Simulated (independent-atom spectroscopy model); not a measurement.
# Na₃SbO₄: neutron scattering length density

Material: Na₃SbO₄, density 4.332 g/cm³ (from a cell in the Crystallography Open Database). Calculated from tabulated bound coherent scattering lengths (real part) and cross sections, with absorption scaled as 1/v; nuclear scattering only.

Wavelength 4 Å.

| Quantity | Value |
| --- | --- |
| Scattering length density | 4.06 × 10⁻⁶ Å⁻² |
| Critical q | 0.0143 Å⁻¹ |
| Absorption coefficient | 0.148 cm⁻¹ |
| Incoherent coefficient | 0.0498 cm⁻¹ |
| N × coherent cross section (no crystal structure) | 0.264 cm⁻¹ |
| 1/e length, absorption and incoherent | 50.5 mm |
| X-ray scattering length density at Cu Kα (rₑNΣf₁, Henke) | 33.6 × 10⁻⁶ Å⁻² |
